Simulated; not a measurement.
## LaRuSi

Level of theory: DFT, PBE, scalar-relativistic, no spin polarisation; plane waves to 420 eV with PAW datasets, Γ-centred 8×8×4 mesh, 0.05 eV Gaussian smearing. The datasets are the program's generated set soft_2.

```
La Si Ru
1.0
     4.25306    0.00000    0.00000
     0.00000    4.25306    0.00000
     0.00000    0.00000    7.18102
La Si Ru
2 2 2
Direct
  0.50000 0.00000 0.68393
  0.00000 0.50000 0.31607
  0.50000 0.00000 0.16540
  0.00000 0.50000 0.83460
  0.00000 0.00000 0.00000
  0.50000 0.50000 0.00000
```

The chain of runs began from a cell as deposited in COD, expanded in volume.

The cell is relaxed to zero pressure at this level.

The cell has space group P4/nmm (read at 0.01 Å). In it the stress is -0.01, -0.01, -0.02, 0.00, 0.00, 0.00 GPa and the largest force component 0.002 eV/Å. Each change below starts from this cell, without further relaxation. Stress is in GPa, positive in compression, in the order xx, yy, zz, yz, xz, xy; energies are counted from the cell above and are free energies with the smearing's entropy, which match forces and stress in a metal.

What happens when atom 4 (Si) is moved by 0.08 Å along z?

The energy changes by 30.7 meV per cell, and the force on it along the shift is -0.779 eV/Å (−F/u = 9.74 eV/Å²). Stress: 0.64, 0.64, 1.53, 0.00, 0.00, 0.00.
```
atom  Fx (eV/Å)     Fy      Fz
 La1      0.000  0.000   0.020
 La2      0.000  0.000   0.129
 Si3      0.000  0.000   0.121
 Si4      0.000  0.000  -0.779
 Ru5      0.000  0.000   0.255
 Ru6      0.000  0.000   0.255
```
In a harmonic crystal the energy would rise by −½F·u = ½ × 9.74 × 0.08² eV = 31.2 meV, which matches.

One atom was moved along a Cartesian axis, and these forces appeared. Which atom, and about how far?
```
atom  Fx (eV/Å)      Fy      Fz
 La1      0.000  -0.232  -0.004
 La2      0.000   0.032  -0.003
 Si3      0.000   0.023  -0.001
 Si4      0.000   0.122   0.004
 Ru5      0.000   0.000   0.001
 Ru6      0.000   0.054   0.003
```

Atom 1 (La) is moved by 0.05 Å along y; the energy changes by 5.8 meV per cell.

What stress follows from an engineering strain of 2 % in yz, atoms carried along?

0.02, 0.05, 0.00, -1.12, 0.00, 0.00 GPa; the energy changes by 9.1 meV per cell.
| atom | Fx (eV/Å) | Fy | Fz |
| --- | --- | --- | --- |
| La1 | 0.000 | 0.086 | -0.001 |
| La2 | 0.000 | -0.086 | 0.001 |
| Si3 | 0.000 | -0.142 | 0.006 |
| Si4 | 0.000 | 0.142 | -0.006 |
| Ru5 | 0.000 | -0.140 | 0.005 |
| Ru6 | 0.000 | 0.140 | -0.005 |
The change of the stress over the strain gives a clamped-atom stiffness of about 56 GPa for this component.
In a harmonic crystal the energy would rise by V(½Cε² − σ₀ε), with σ₀ the stress of the unstrained cell, = 9.1 meV, which matches.

A single strain component, atoms carried along, gave the stress 0.00, 0.00, -0.01, 0.00, 0.56, 0.00. Which component, and about how large?

An engineering strain of -1 % in xz; the energy changes by 2.3 meV per cell.

All atoms and the cell are disturbed at random:
```
CELL_PARAMETERS angstrom
4.29616 0.00264 0.02835
0.00264 4.29518 -0.00355
0.04786 -0.00599 7.18300
ATOMIC_POSITIONS crystal
La 0.51364 0.99823 0.67569
La 0.01619 0.53685 0.32711
Si 0.52419 0.99175 0.15544
Si 0.97464 0.50271 0.83708
Ru 0.98110 0.97870 0.00947
Ru 0.49024 0.49176 0.99522
```
Give the energy change, the stress and the forces.

514.0 meV per cell; stress 0.28, -3.16, -0.62, 0.20, -3.48, -0.17 GPa.
```tsv
atom	Fx (eV/Å)	Fy	Fz
La1	-0.389	0.134	0.497
La2	-0.131	-0.743	-0.529
Si3	-2.154	0.374	1.038
Si4	1.060	-0.548	-0.124
Ru5	2.262	1.112	-1.202
Ru6	-0.649	-0.329	0.320
```

All atoms and the cell are disturbed at random:
```
CELL_PARAMETERS angstrom
4.28229 0.00486 0.03474
0.00486 4.13879 -0.00626
0.05866 -0.01058 7.18098
ATOMIC_POSITIONS crystal
La 0.53779 0.95809 0.69657
La 0.01003 0.45616 0.29368
Si 0.49880 0.97223 0.15171
Si 0.99824 0.52771 0.82194
Ru 0.00280 0.02086 0.01903
Ru 0.45233 0.56495 0.01707
```
Give the energy change, the stress and the forces.

2734.3 meV per cell; stress 9.39, 21.70, 12.63, 7.86, 1.61, -0.61 GPa.
```tsv
atom	Fx (eV/Å)	Fy	Fz
La1	-0.754	1.578	-1.410
La2	-0.612	0.677	2.223
Si3	0.999	7.078	5.008
Si4	0.105	-1.355	0.718
Ru5	-1.489	1.108	-1.737
Ru6	1.751	-9.086	-4.801
```

No spin–orbit coupling, a notable omission for heavy elements.

Cost: 7 timed runs behind this (PBE single point; inputs of 6 atoms) needed 7.8 to 33 s of wall time each (median 12 s), on 4 threads of Arm Neoverse V1. Launch command: `dft run input.yaml --threads 4 --pin off --max-ram 8192MiB --backend cpu --events-out ev --progress --plain --runs-dir out`. The hosts were shared, so the times are rough. The program was a development build.
